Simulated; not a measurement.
NMR crystallography of Na2S with Cl replacing S: given against relaxed positions

Start: a supercell of Na2S (antifluorite type, Fm-3m) built from a Materials Project structure (computed, not necessarily an observed phase), with all atoms left at the host's positions.

```cif
data_Na16S7Cl
_symmetry_space_group_name_H-M 'Fm-3m'
_symmetry_Int_Tables_number 225
_cell_length_a 12.9966
_cell_length_b 12.9966
_cell_length_c 12.9966
_cell_angle_alpha 90.000
_cell_angle_beta 90.000
_cell_angle_gamma 90.000
loop_
_atom_site_label
_atom_site_type_symbol
_atom_site_symmetry_multiplicity
_atom_site_Wyckoff_symbol
_atom_site_fract_x
_atom_site_fract_y
_atom_site_fract_z
Na1 Na 32 f 0.1250 0.1250 0.1250
Na4 Na 32 f 0.6250 0.3750 0.3750
Cl Cl 4 a 0.0000 0.0000 0.0000
S18 S 24 d 0.2500 0.2500 0.0000
S24 S 4 b 0.5000 0.5000 0.5000
```

One atom of each set is listed; the run and its k-mesh use a cell of 24 atoms with edges of 9.19, 9.19, 9.19 Å.

Level of theory: DFT, PBE, plane waves and PAW, scalar-relativistic, 420 eV cutoff, Γ-centred 3×3×3 k-points, Fermi–Dirac smearing 0.01 eV, cell charge +1.

The largest force at the start is 0.54 eV/Å. Relaxing the ions at fixed cell moves them by 0.148 Å at most (atom 1, Na) and 0.090 Å rms. End positions:

Na1 (0.1316, 0.1316, 0.1316)
Na4 (0.6228, 0.3772, 0.3772)
Cl (0.0000, 0.0000, 0.0000)
S18 (0.2500, 0.2500, 0.0000)
S24 (0.5000, 0.5000, 0.5000)

| site | moved (Å) | first shell before | first shell after | V_zz before (10²¹ V/m²) | η before |
| --- | --- | --- | --- | --- | --- |
| Na1 | 0.148 | 1 Cl at 2.81 Å, 3 S at 2.81 Å | 3 S at 2.77 Å, 1 Cl at 2.96 Å; also 3 Na at 3.20 Å | 0.90 | 0.00 |
| Na4 | 0.050 | 4 S at 2.81 Å | 4 S at 2.76–2.83 Å | -0.086 | 0.00 |
| Cl | 0.000 | 8 Na at 2.81 Å | 8 Na at 2.96 Å | 0.00 | – |
| S18 | 0.000 | 8 Na at 2.81 Å | 8 Na at 2.77–2.83 Å | 2.44 | 0.04 |

**Question.** How do the gradients change?

**Answer.** 

```tsv
site	V_zz after	η after	change of V_zz
Na1	1.18	0.00	+0.28
Na4	-0.20	0.00	-0.11
Cl	0.00	–	0.00
S18	0.72	0.28	-1.72
```

The largest change of V_zz is on S18, from 2.44 to 0.72. In per cent, |V_zz| changes by +31 on Na, -71 on S (all sites that start above 0.5). Where |V_zz| stays above 0.1, η moves most on S18, from 0.04 to 0.28. Other sites without a gradient aren't listed.

The defect repeats with the cell of 24 atoms, so it feels its images: sites between two images don't show the values beside a lone defect, and zeros or small values of η there can come from the images' arrangement. A uniform background compensates the cell's charge.
Before: The neighbours have not yet relaxed around the defect (largest force 0.54 eV/Å), so a real crystal will differ.
After: The relaxation keeps the site symmetry m-3m of the start, so the impurity can't leave its site; a start off the site could end lower.

Of two timed runs behind this (inputs of 24 atoms), the shorter took 28 s of wall time and the longer 49 s, on one thread of Intel Xeon Platinum 8259CL (Skylake/Cascade Lake). Launch command: `dft run input.yaml --threads 1 --pin off --max-ram 3072MiB --backend cpu --events-out ev --progress --plain --runs-dir out`. The machines were shared with other jobs. The program was a development build.
